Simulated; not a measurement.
Runs of the program on VH2. The structure is cubic, space group Fm-3m (No. 225). Conventional cell: a = 4.271 Å, b = 4.271 Å, c = 4.271 Å, α = 90.00°, β = 90.00°, γ = 90.00°. V (site symmetry m-3m) has 8 H at 1.85 Å as nearest neighbours. Around H (site symmetry -43m) lie 4 V at 1.85 Å.

| task | level | U | cell | points for each segment of the path | hubbard projectors | double counting | gap on the mesh (eV) | pressure (GPa) | moment (μB) | relaxed volume (Å³/atom) |
| --- | --- | --- | --- | --- | --- | --- | --- | --- | --- | --- |
| band structure | r2SCAN+U | V d U = 5 eV | as given | 14 | ortho-atomic (the default) | fll (the default) | none | 39.6 | 2.85 | - |
| relaxation of cell and atoms | r2SCAN | - | relaxed | - | - | - | none | 0.0 | 0.13 | 6.12 |
| relaxation of cell and atoms | r2SCAN+D4 | - | relaxed | - | - | - | none | 0.0 | 0.12 | 6.05 |
| band structure | r2SCAN | - | as given | 14 | - | - | none | -2.4 | 1.24 | - |
| relaxation of cell and atoms | r2SCAN+D3(BJ) | - | relaxed | - | - | - | none | 0.0 | 0.12 | (c) |
| relaxation of cell and atoms | r2SCAN+rVV10 | - | relaxed | - | - | - | none | 0.0 | 0.12 | (b) |
| band structure | r2SCAN+U | V d U = 6 eV | as given | 14 | ortho-atomic (the default) | fll (the default) | none | 44.0 | 2.87 | - |
| relaxation of cell and atoms | r2SCAN+D3(BJ)-ATM | - | relaxed | - | - | - | none | 0.0 | 0.12 | 6.07 |
| band structure | r2SCAN+U | V d U = 2 eV | as given | 14 | ortho-atomic (the default) | fll (the default) | none | 8.7 | (a) | - |
| band structure | r2SCAN+U | V d U = 1 eV | as given | 14 | ortho-atomic (the default) | fll (the default) | none | 5.6 | 1.65 | - |
| band structure | r2SCAN+U | V d U = 3 eV | as given | 14 | ortho-atomic (the default) | fll (the default) | none | 12.9 | (d) | - |

Alike in all rows: potentials or basis built-in PAW; spin collinear, ferromagnetic start; k mesh 11 × 11 × 11; cutoff (eV) 500; smearing fermi-dirac 0.05 eV.

Q: Estimate the missing entries.

A: (a) 1.70; (b) 6.09; (c) 6.01; (d) 1.86.

Caveats: the magnetic or orbital state may not be the lowest; the PAW data sets come from PBE, with cores solved anew for the run's functional, which leaves a small shift of forces and pressure; the U is typed as a test and isn't derived for this compound (some runs); the plane-wave basis is chosen anew once the cell has moved, so the energies of steps on either side of that aren't comparable (some runs); the starting moments weren't kept (some runs); pairwise dispersion overbinds metals, which lowers pressure and volume (some runs); the pressure on the cell as given is tens of GPa (some runs).

A gap of «none» marks a metal or a gap under the smearing width.

Run times: 11 timed runs behind this (inputs of 3 atoms) took 8.5 s to 1.8 min of wall time each (median 35 s), on 2 threads of Arm Neoverse V1. Among them: r2SCAN band structure, 17 s; r2SCAN+U band structure (5 runs), 8.5 s to 1.8 min each; r2SCAN cell relaxation, 29 s; r2SCAN+D3(BJ) cell relaxation, 35 s; r2SCAN+D4 cell relaxation, 42 s. Launch command: `dft run input.yaml --threads 2 --pin off --max-ram 5632MiB --backend cpu --events-out ev --progress --plain --runs-dir out`. The times give a sense of scale, and aren't a controlled comparison. The hosts were shared, so the times are rough. The program was a development build.
